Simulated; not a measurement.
Fixed-spin-moment curve of LiPt (P-6m2)

```yaml
crystal:
  lattice:
    - [2.72800, 0.00000, 0.00000]
    - [-1.36400, 2.36252, 0.00000]
    - [0.00000, 0.00000, 4.22600]
  atoms:
    - { symbol: Li, position: [0.00000, 0.00000, 0.50000] }
    - { symbol: Pt, position: [0.66667, 0.33333, 0.00000] }
```

Geometry: a structure as deposited in COD; nothing is relaxed.

Functional, mesh and filling: PBE, 14×14×8 k mesh, Fermi–Dirac smearing of 0.08 eV. PAW means the program on its default frozen-core files; LAPW is all-electron LAPW. Site moments are integrated in spheres about the atoms, whose radii differ between the methods. Start moments of the first PAW run (μB): Pt2 0.6.

Each run fixes M = N↑ − N↓ with two Fermi levels; the holding field B = (E_F↑ − E_F↓)/2μB is the slope of the free energy against M over μB. Energies count from each method's free run. The held moment starts spread evenly over Pt2.

Problem. Does the cell keep a net moment when the moments are free, and how does its energy change with a held moment?

Solution. The free run has no net moment (M = 0.00 μB). 
```json
{"M (μB/cell)": "0.00", "ΔF PAW (meV/cell)": "0.0", "ΔF LAPW (meV/cell)": "0.0", "B, PAW (T)": "–", "largest site moment, PAW (μB)": "0.00", "pressure, PAW (GPa)": "3.5"}
{"M (μB/cell)": "0.05", "ΔF PAW (meV/cell)": "+4.2", "ΔF LAPW (meV/cell)": "–", "B, PAW (T)": "+2634", "largest site moment, PAW (μB)": "0.03", "pressure, PAW (GPa)": "3.5"}
{"M (μB/cell)": "0.15", "ΔF PAW (meV/cell)": "+27.3", "ΔF LAPW (meV/cell)": "–", "B, PAW (T)": "+5066", "largest site moment, PAW (μB)": "0.10", "pressure, PAW (GPa)": "3.7"}
{"M (μB/cell)": "0.30", "ΔF PAW (meV/cell)": "+81.3", "ΔF LAPW (meV/cell)": "–", "B, PAW (T)": "+7229", "largest site moment, PAW (μB)": "0.21", "pressure, PAW (GPa)": "4.1"}
{"M (μB/cell)": "0.50", "ΔF PAW (meV/cell)": "+181.7", "ΔF LAPW (meV/cell)": "+181.2", "B, PAW (T)": "+10385", "largest site moment, PAW (μB)": "0.36", "pressure, PAW (GPa)": "4.9"}
{"M (μB/cell)": "0.80", "ΔF PAW (meV/cell)": "+429.3", "ΔF LAPW (meV/cell)": "+428.5", "B, PAW (T)": "+17927", "largest site moment, PAW (μB)": "0.55", "pressure, PAW (GPa)": "6.0"}
{"M (μB/cell)": "1.20", "ΔF PAW (meV/cell)": "+924.9", "ΔF LAPW (meV/cell)": "+923.2", "B, PAW (T)": "+24440", "largest site moment, PAW (μB)": "0.82", "pressure, PAW (GPa)": "8.4"}
```

Separate runs put a uniform field on the spins (g = 2):

```tsv
field (T)	M PAW (μB/cell)	M LAPW (μB/cell)
300	0.005	0.005
600	0.009	0.009
```

The runs typed with the search for lower states off end where their start leads. Spin–orbit coupling is left out although heavy atoms are present. The magnetic state is the one that this cell and start allow. It needn't be the compound's measured order, which may need a larger cell or be absent.

Timing: 18 timed runs behind this (inputs of 2 atoms) took 4.3 s to 2.2 min of wall time each (median 13 s), on one thread of AMD EPYC 7R43 (Zen 3). Launch command: `dft run input.yaml --threads 1 --pin off --max-ram 3072MiB --backend cpu --events-out ev --progress --plain --runs-dir out`. The hosts were shared, and the program was a development build.
